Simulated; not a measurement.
Write the native input for the program that does the following.

```yaml
Task: single point
Functional: PBE
Potentials_or_basis: all-electron LAPW, scalar-relativistic
Cutoff: 177 eV (chosen from the basis error)
Basis_error_allowed: 0.003 eV/atom
k_mesh: 6 × 6 × 6
Occupations: fermi-dirac, width 0.03 eV
Spin: no spin polarisation
```

The system is SbAs.

```
Sb As
1.0
     2.01275    1.16206    3.61233
    -2.01275    1.16206    3.61233
     0.00000   -2.32412    3.61233
Sb As
1 1
Direct
  0.50000 0.50000 0.50000
  0.00000 0.00000 0.00000
```

Measurements of this composition are mostly on another form, of space group No. 160.

The input as run:

input.yaml

```yaml
crystal:
  lattice:
    - [2.01275, 1.1620617543, 3.6123333333]
    - [-2.01275, 1.1620617543, 3.6123333333]
    - [0.0, -2.3241235086, 3.6123333333]
  atoms:
    - { symbol: Sb, position: [0.5, 0.5, 0.5] }
    - { symbol: As, position: [0.0, 0.0, 0.0] }
kpoints:
  mp_grid: { grid: [6, 6, 6] }
scf:
  occupations: { method: fermi_dirac, width: 0.03 }
hamiltonian:
  xc: pbe
  pseudopotentials: { kind: all_electron, lapw: { basis_error: 0.003 } }
output:
  forces: true
  stress: true
  eigenvalues: true
```

Potentials or basis: all-electron LAPW, scalar-relativistic.

The run is started by

```console
$ dft run input.yaml --threads 1 --pin off --max-ram 2560MiB --backend cpu --events-out ev --progress --plain --runs-dir out
```

It gave:

```json
{
 "Pressure": "-1.0 GPa",
 "Band gap on the k mesh": "none (metal or under the smearing width)"
}
```

Caveat: the k mesh is thin for a metal, which can move the energy by tens of meV per atom.

Run time: 6.3 s on 1 thread of Intel(R) Xeon(R) Platinum 8488C (Sapphire Rapids), on a shared host, peak memory 0.29 GiB.
